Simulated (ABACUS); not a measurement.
Pa:

```
Pa
1.0
    -1.96250    1.96250    1.61900
     1.96250   -1.96250    1.61900
     1.96250    1.96250   -1.61900
Pa
1
Direct
  0.00000 0.00000 0.00000
```

Program: ABACUS 3.10.1. Alike in all runs: task single point; cell as given; smearing fermi-dirac 0.05 eV.

Question: Order these runs on this cell by their pressure, lowest first.
A. level PBE; potentials or basis PseudoDojo NC SR 0.4.1 PBE standard, unnamed-code NC actinides, DZP LCAO (the cutoffs set its grid); spin off; k mesh 10 × 10 × 10; cutoff (eV) 1361; radial cutoff of the potentials (pseudo_rcut) 7 bohr; orbital files Pa Pa_confined-atom_8au_3s2p3d2f.orb; SCF threshold on the density 1e-07; eigensolver genelpa; mixing share 0.7
B. level PBE; potentials or basis PseudoDojo NC SR 0.4.1 PBE standard, unnamed-code NC actinides, TZDP LCAO (the cutoffs set its grid); spin off; k mesh 11 × 11 × 11; cutoff (eV) 1361; radial cutoff of the potentials (pseudo_rcut) 10 bohr; orbital files Pa Pa_confined-atom_8au_4s3p4d3f.orb; SCF threshold on the density 1e-07; eigensolver genelpa; mixing share 0.7
C. level PBEsol; potentials or basis unnamed-code NC PBE, unnamed-code NC actinides, plane waves; spin off; k mesh 9 × 9 × 9; cutoff (eV) 1129; radial cutoff of the potentials (pseudo_rcut) 7 bohr; SCF threshold on the density 1e-08; eigensolver dav; mixing share 0.7
D. level PBE; potentials or basis PseudoDojo NC FR 0.4 PBE standard, unnamed-code NC actinides, DZP LCAO (the cutoffs set its grid); spin SOC, no magnetisation; k mesh 7 × 7 × 7; cutoff (eV) 1361; radial cutoff of the potentials (pseudo_rcut) 10 bohr; orbital files Pa Pa_confined-atom_8au_3s2p3d2f.orb; SCF threshold on the density 1e-07; eigensolver genelpa; mixing share 0.4

Answer: D (-13.3 GPa), C (-5.1 GPa), B (-0.8 GPa), A (0.8 GPa).

Caveats: the atomic orbitals were generated for these runs and aren't a published set (some runs); the basis of atomic orbitals isn't converged, which shifts pressures, moduli and gaps (some runs); the potentials were made for another functional, which shifts forces and pressure (some runs).

Wall time of the runs: PBE band structure, 7.9 s; PBEsol band structure, 14 s; PBE single point, 26 s; PBE band structure with spin-orbit coupling, 67 s. They ran on 4 MPI ranks of various Intel Xeon processors. Each time covers all that its run computed. The hosts were shared, so the times are rough.
